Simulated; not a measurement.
# YTe: equation of state

An exercise on one series of results from a longer session: the logs are not shown, and one member is left open.

Program: an electronic-structure code. Level of theory: DFT PBEsol, scalar-relativistic. These are calculated values, not measurements.

## The starting structure

Symmetry: Fm-3m, No. 225, cubic system. Conventional cell: a = 6.161 Å, b = 6.161 Å, c = 6.161 Å, α = 90.00°, β = 90.00°, γ = 90.00°. Y (site symmetry m-3m) is surrounded by 6 Te at 3.08 Å. Te (site symmetry m-3m) has 6 Y at 3.08 Å as nearest neighbours.

As a file:

```xyz
2
Lattice="0.0000 3.0803 3.0803 3.0803 0.0000 3.0803 3.0803 3.0803 0.0000" Properties=species:S:1:pos:R:3 pbc="T T T"
Y     0.0000    0.0000    0.0000
Te    3.0803    3.0803    3.0803
```

The cell is one relaxed in the Materials Project, used as it stands.

Atoms are numbered in the order of the input: Y1, Te2.

The first run:

The input, input.yaml:

```yaml
crystal:
  lattice:
    - [0.0, 3.01799075, 3.01799075]
    - [3.01799075, 0.0, 3.01799075]
    - [3.01799075, 3.01799075, 0.0]
  atoms:
    - { symbol: "Y", position: [0.0, 0.0, 0.0] }
    - { symbol: Te, position: [0.5, 0.5, 0.5] }
kpoints:
  mp_grid: { grid: [9, 9, 9] }
scf:
  occupations: { method: fermi_dirac, width: 0.08 }
hamiltonian:
  xc: pbesol
  pseudopotentials: { kind: all_electron, lapw: { basis_error: 0.001 } }
output:
  forces: true
  stress: true
  eigenvalues: true
```

Command:

```bash
dft run input.yaml --threads 1 --pin off --max-ram 2048MiB --backend cpu --events-out ev --progress --plain --runs-dir out
```

Steps of the session up to this table: Volume × 0.9405, LAPW; Volume × 0.9405, PAW; Volume × 0.9405, crystal datasets; Volume × 0.97, LAPW; Volume × 0.97, PAW; Volume × 1.03, LAPW; Volume × 1.03, PAW; Volume × 1.06, LAPW; Volume × 1.06, PAW; Volume × 1.06, crystal datasets.

One table of the session follows, with a row left open; its other results are not shown here.

It belongs to the step «Fits». 

```
          method  volume (Å³/atom)  pressure (GPa)
            LAPW            27.489            1.59
            LAPW            28.351               ?
            LAPW            29.228           -2.47
            LAPW            30.105           -4.06
            LAPW            30.981           -5.41
             PAW            27.489            1.58
             PAW            28.351           -0.60
             PAW            29.228           -2.48
             PAW            30.105           -4.07
             PAW            30.981           -5.42
crystal datasets            27.489            1.59
crystal datasets            29.228           -2.48
crystal datasets            30.981           -5.41
```

Q: Estimate the row for LAPW, 28.351 from the others.

As computed: pressure (GPa): -0.59. In the column «pressure (GPa)» it lies between PAW, 28.351 (-0.60) and PAW, 27.489 (1.58).

Caveats from the session: Warnings in the runs' records: gradients without spin orbit, crystal datasets made.

Run times: 13 timed runs behind this (inputs of 2 atoms) needed 3 to 11 s of wall time each (median 5.1 s), on one thread of Intel Xeon 6975P-C (Granite Rapids). The hosts were shared, and the program was a development build.
